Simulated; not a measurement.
Cell and atoms are relaxed with the symmetry kept. Start:

```yaml
crystal:
  lattice:
    - [4.23000, 0.00000, 0.00000]
    - [-2.11500, 3.66329, 0.00000]
    - [0.00000, 0.00000, 5.69000]
  atoms:
    - { symbol: Bi, position: [0.33333, 0.66667, 0.25000] }
    - { symbol: Bi, position: [0.66667, 0.33333, 0.75000] }
    - { symbol: Pd, position: [0.00000, 0.00000, 0.00000] }
    - { symbol: Pd, position: [0.00000, 0.00000, 0.50000] }
```

Level of theory: DFT PBEsol, scalar-relativistic, plane waves, PAW.

Cutoff 420 eV; k points 12×12×8 on the computed 4-atom cell (Γ-centred); Gaussian smearing, width 0.10 eV; no spin polarisation.

Question: What does it relax to?

Answer: The volume increases by 0.07 Å³/atom to 22.11 Å³/atom, and the energy falls by 0.6 meV/atom. Final structure:
Space group P6_3/mmc (No. 194). a = 4.255 Å, b = 4.255 Å, c = 5.643 Å, α = 90.00°, β = 90.00°, γ = 120.00°
| atom | site | symmetry | x | y | z |
| --- | --- | --- | --- | --- | --- |
| Bi | 2c | -6m2 | 0.3333 | 0.6667 | 0.2500 |
| Pd | 2a | -3m. | 0.0000 | 0.0000 | 0.0000 |

Course of the relaxation (steps run on the plane waves of an earlier cell, and the basis is chosen afresh near the end, so energy and pressure can step there; trial steps that raised the energy were taken back; energies are free energies):

| step | E − E_final (meV/atom) | P (GPa) | V (Å³/atom) |
| --- | --- | --- | --- |
| 1 | 0.6 | 0.33 | 22.04 |
| 2 | 0.3 | -0.57 | 22.23 |
| 3 | 0.1 | 0.20 | 22.07 |
| 4 | 0.0 | 0.00 | 22.11 |
| 5 | 0.0 | 0.00 | 22.11 |

Spin–orbit coupling is left out, which can shift energies with elements as heavy as these.

Time and hardware: a run of the PBEsol cell relaxation behind this (4 atoms in its input) needed 77 s of wall time on one thread of Arm Neoverse V2, with a peak memory of 0.52 GiB. Command: `dft run input.yaml --threads 1 --pin off --max-ram 2560MiB --backend cpu --events-out ev --progress --plain --runs-dir out`. The host was shared, so the time is rough. The program was a development build.
